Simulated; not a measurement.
**Si: the effect of functional**

Crystal: Si.

```
Si
1.0
    -1.61600    1.61600    1.31147
     1.61600   -1.61600    1.31147
     1.61600    1.61600   -1.31147
Si
1
Direct
  0.00000 0.00000 0.00000
```

This isn't the form of Si at room conditions, which is diamond.

The cell isn't the ideal one: volume scaled by 0.98.

Alike in all runs:

```yaml
Program: an electronic-structure code
Task: single point
Potentials_or_basis: built-in PAW
k_mesh: 13 × 13 × 13
Occupations: fermi-dirac, width 0.05 eV
Spin: no spin polarisation
```

```csv
functional,cutoff,pressure (GPa)
LDA,420 eV (not typed: the program's choice for these potentials),1.8
PBEsol,420 eV (not typed: the program's choice for these potentials),?
r2SCAN,500 eV (not typed: the program's choice for these potentials),1.8
```

**Question.** What does the run with functional PBEsol give?

**Answer.** Pressure 3.1 GPa.

Caveats: the PAW data sets come from PBE, with cores solved anew for the run's functional, which leaves a small shift of forces and pressure.

Wall time of the runs: LDA single point, 4 s; PBEsol single point, 8 s; r2SCAN single point, 8 s. They ran on 2 threads of Intel Xeon at 2.5 GHz (Skylake/Cascade Lake). The times give a sense of scale, and aren't a controlled comparison. The hosts were shared, so the times are rough. The program was a development build.
